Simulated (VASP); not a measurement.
Input of a VASP 6.6.1 run:

INCAR

```
SYSTEM = AlAs
PREC = Accurate
ENCUT = 520
EDIFF = 1E-7
ISMEAR = 0
SIGMA = 0.1
LREAL = .FALSE.
LASPH = .TRUE.
NELM = 80
ALGO = Fast
ISIF = 2
LWAVE = .FALSE.
LCHARG = .FALSE.
GGA = PS
NBANDS = 11
```

The input KPOINTS:

```
regular mesh
0
G
  6 6 6
  0 0 0
```

Contents of POSCAR:

```
AlAs
1.0
    0.0000000000      2.6484560000      2.6484560000
    2.6484560000      0.0000000000      2.6484560000
    2.6484560000      2.6484560000      0.0000000000
Al As
1 1
Direct
    0.5000000000      0.5000000000      0.5000000000
    0.0000000000      0.0000000000      0.0000000000
```

Potentials or basis: VASP PAW PBE potentials, release 64 (Al, As).

Launch:

```bash
$ cat potpaw_PBE.64/Al/POTCAR potpaw_PBE.64/As/POTCAR > POTCAR
$ mpirun -np 1 vasp_std > vasp.out
```

Problem. What does it give for the pressure?

Solution. -1.6 GPa.

Problem. Estimate the band gap on the k mesh.

Solution. None (metal or under the smearing width).

Caveat: the PAW data sets were made with another functional, which shifts forces and pressure a little.

Time and hardware: the PBEsol single point behind this (2 atoms in its input) took 9.3 s on one MPI rank of Intel Xeon Platinum 8259CL (Skylake/Cascade Lake). The host was shared with other jobs, which can slow a run.
